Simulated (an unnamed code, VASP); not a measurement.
**One calculation of ScHO2, two programs**

INCAR

```
SYSTEM = ScHO2
ALGO = Fast
EDIFF = 1E-7
ENCUT = 520
GGA = PE
ISIF = 2
ISMEAR = 0
IVDW = 12
LASPH = .True.
LCHARG = .False.
LREAL = .False.
LWAVE = .False.
NBANDS = 20
NELM = 100
PREC = Accurate
SIGMA = 0.05
```

The input KPOINTS:

```
k-points
0
Gamma
  9 9 9
  0 0 0
```

File POSCAR:

```
ScHO2
1.0
    1.6051195722      0.9267162171      4.4909599957
   -1.6051195722      0.9267162171      4.4909599957
    0.0000000000     -1.8534324342      4.4909599957
Sc H O
1 1 2
Direct
   -0.0738658933     -0.0738658933      0.0475304932
    0.5000000000      0.5000000000      0.5000000000
    0.5897283850      0.5897283850      0.5897283850
    0.4102716150      0.4102716150      0.4102716150
```

Input for the unnamed code:

```yaml
crystal:
  lattice:
    - [1.6051195722, 0.9267162171, 4.4909599957]
    - [-1.6051195722, 0.9267162171, 4.4909599957]
    - [0.0, -1.8534324342, 4.4909599957]
  atoms:
    - { symbol: Sc, position: [-0.0738658933, -0.0738658933, 0.0475304932] }
    - { symbol: H, position: [0.5, 0.5, 0.5] }
    - { symbol: O, position: [0.589728385, 0.589728385, 0.589728385] }
    - { symbol: O, position: [0.410271615, 0.410271615, 0.410271615] }
basis:
  ecutwfc: 420
kpoints:
  mp_grid: { grid: [9, 9, 9] }
hamiltonian:
  xc: pbe
  dispersion: d3bj
scf:
  occupations: { method: gaussian, width: 0.05 }
output:
  forces: true
  stress: true
  eigenvalues: true
```

Alike in both runs: task single point; functional PBE; dispersion D3(BJ); k mesh 9 × 9 × 9; occupations gaussian, width 0.05 eV; no spin polarisation.

```csv
,VASP,unnamed code
version,VASP 6.6.1,unnamed code
potentials or method,"VASP PAW PBE potentials, release 64 (Sc_sv, H, O)","scalar-relativistic, plane waves, PAW"
plane-wave cutoff (eV),520,420
valence electrons in the cell,24,24
```

```tsv
	VASP	unnamed code	unnamed code less VASP
gap on the k mesh at the Fermi level (eV)	2.59	2.60	+0.017
least direct gap on the mesh (eV)	3.44	3.45	+0.012
pressure (GPa)	13.7	12.7	-1.02
largest component of the traceless stress (GPa)	30.95	30.12	-0.836
rms of the force components (eV/Å)	3.163	3.091	-0.0718
```

Atom by atom the forces differ by 0.084 eV/Å (rms over components).

Caveats: an odd mesh through Γ misses points on the zone boundary, where band edges often lie; forces of over 1 eV/Å show positions far from the minimum, so gaps and moduli don't describe the material at rest.
